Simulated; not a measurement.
## Calculated with an electronic-structure code: YCl, relaxation

Launch command:

```bash
dft run input.yaml --threads 2 --pin off --max-ram 2560MiB --backend cpu --events-out ev --progress --plain --runs-dir out
```

Input:

```yaml
crystal:
  lattice:
    - [3.753279, 0.0, 0.0]
    - [-1.87664, 3.250438, 0.0]
    - [0.0, -2.166955, 9.177394]
  atoms:
    - { symbol: Cl, position: [0.3883, 0.7766, 0.1649] }
    - { symbol: Cl, position: [0.6117, 0.2234, 0.8351] }
    - { symbol: "Y", position: [0.21683, 0.43366, 0.65049] }
    - { symbol: "Y", position: [0.78317, 0.56634, 0.34951] }
  symmetry: { tolerance: 0.0003 }
kpoints:
  mp_grid: { grid: [7, 7, 7], shift: [0, 0, 0] }
magnetization:
  spin_polarized: false
scf:
  occupations: { method: fermi_dirac }
  lower_state_search: "off"
hamiltonian:
  pseudopotentials: { kind: paw }
  xc: pbe
basis:
  ecutwfc: 420
  fft_grid_basis: typed
relax:
  max_steps: 60
  cell: { p_target: 0.0 }
output:
  forces: true
  stress: true
  eigenvalues: true
  bader: true
  populations: true
  elf: true
  write_potential: true
  volumetric_format: npy
  dos:
    e_range: [-12, 8]
    de: 0.05
    projected: { site_lists: { Cl: [Cl], "Y": ["Y"] } }
  write_density: true
checkpoint:
  read: saved_state
```

Origin of the cell: a database entry, scaled a little.

The smearing width isn't typed, so it takes its default of 0.1 eV.

The saved state is a converged single point of the same cell.

Steps («new basis» is an SCF on plane waves selected anew at the same cell):

```tsv
step	ΔF (meV/atom)	max force component (eV/Å)	P (GPa)	volume (Å³)	SCF iterations	step was
1	0.0	0.118	1.69	111.96	5	accepted
2	57.2	1.057	-1.73	120.98	8	rejected
3	-7.4	0.068	0.01	116.26	11	accepted
4	-10.6	0.013	-0.02	119.63	7	accepted
5	-12.2	0.032	0.06	121.13	7	accepted
6	-12.6	0.015	0.05	122.71	7	accepted
7	-12.7	0.002	0.03	123.79	8	accepted
8	-12.7	0.001	0.01	124.46	9	accepted
9	-12.9	0.001	0.01	124.46	6	new basis
```

Before:

Space group R-3m (No. 166); the run's cell has a = 3.753 Å, b = 3.753 Å, c = 9.430 Å, α = 101.48°, β = 90.00°, γ = 120.00°. Shortest distances: Cl–Y 2.75 Å, Y–Y 3.51 Å.

After:

Space group R-3m (No. 166); the run's cell has a = 3.764 Å, b = 3.764 Å, c = 10.376 Å, α = 100.45°, β = 90.00°, γ = 120.00°. Shortest distances: Cl–Y 2.78 Å, Y–Y 3.57 Å.

```yaml
crystal:
  lattice:
    - [3.76368, 0.00000, 0.00000]
    - [-1.88184, 3.25944, 0.00000]
    - [0.00000, -2.17296, 10.14562]
  atoms:
    - { symbol: Cl, position: [0.39656, 0.79312, 0.18967] }
    - { symbol: Cl, position: [0.60344, 0.20688, 0.81033] }
    - { symbol: Y, position: [0.21324, 0.42647, 0.63971] }
    - { symbol: Y, position: [0.78676, 0.57353, 0.36029] }
```

```
Free energy lowered by                                                                 : 12.9 meV/atom
Volume change                                                                          : 11.16 %
Final pressure                                                                         : 0.01 GPa
Relaxation steps listed                                                                : 9
Formation energy (elements under the same functional, gases as molecules, uncorrected) : -1.507 eV/atom
```

Caveats: no dispersion correction, so spacings can come out too large where layers or molecules are weakly bound; no spin, though holes on the anions or broken bonds may carry moments; the relaxation held the start's symmetry, so the end may be a saddle point.

The run took 150 s of wall time on 2 CPU thread(s) of a shared host, from a saved density.
